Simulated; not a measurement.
# SnP under several functionals and dispersion corrections (calculated)

Starting cell:

```yaml
crystal:
  lattice:
    - [-1.90887, 1.90887, 3.00224]
    - [1.90887, -1.90887, 3.00224]
    - [1.90887, 1.90887, -3.00224]
  atoms:
    - { symbol: Sn, position: [0.99648, 0.99648, 0.00000] }
    - { symbol: P, position: [0.43152, 0.43152, 0.00000] }
```

Plane waves and PAW, scalar-relativistic (no spin–orbit coupling), 8×8×8 k-mesh. No spin polarisation. In the setting of the table the starting cell (space group I4mm) has 4.037 × 4.037 × 4.037 Å, angles 123.6 / 123.6 / 83.9°. Each functional was followed to zero pressure with shape and atoms relaxed, then fitted over four more volumes within ±4 % of it.

Q: What cell, stiffness and gap does each give?

A: 
| functional | V0 (Å³/atom) | cell | B0 (GPa) | B′ from the pressures | gap on the mesh | cutoff (eV) |
| --- | --- | --- | --- | --- | --- | --- |
| BLYP + D3(BJ) | 22.51 | 4.081 × 4.081 × 4.081 Å, angles 123.7 / 123.7 / 83.7° | 62 | 4.4 | zero (metallic on this mesh) | 420 |
| rPW86-PBE + rVV10 | 23.77 | 4.165 × 4.165 × 4.165 Å, angles 124.1 / 124.1 / 83.0° | 56 | 4.5 | zero (metallic on this mesh) | 420 |

The volumes span 5.6 %, from BLYP + D3(BJ) to rPW86-PBE + rVV10; the larger cell is the softer one (56 against 62 GPa). Of 5 runs of this kind 3 are left out: 3 are in doubt (a loose fit, a gap or moment that comes and goes along the fit, no cell at zero pressure, a state that may not be the lowest or a known fault).

Points behind the fit for rPW86-PBE + rVV10:

```
V (Å³/atom)  E − Emin (meV/atom)  P (GPa)
     22.814                 7.31     2.54
     23.289                 1.79     1.21
     23.765                 0.00     0.01
     24.240                 1.56    -1.06
     24.715                 6.13    -2.02
```

Run times: 12 of the runs behind this (inputs of 2 atoms) took 2.7 to 5.2 s of wall time each (median 4.2 s), on 4 threads of Arm Neoverse V2. Launch command: `dft run input.yaml --threads 4 --pin off --max-ram 8192MiB --backend cpu --events-out ev --progress --plain --runs-dir out`. The hosts were shared, and the program was a development build.
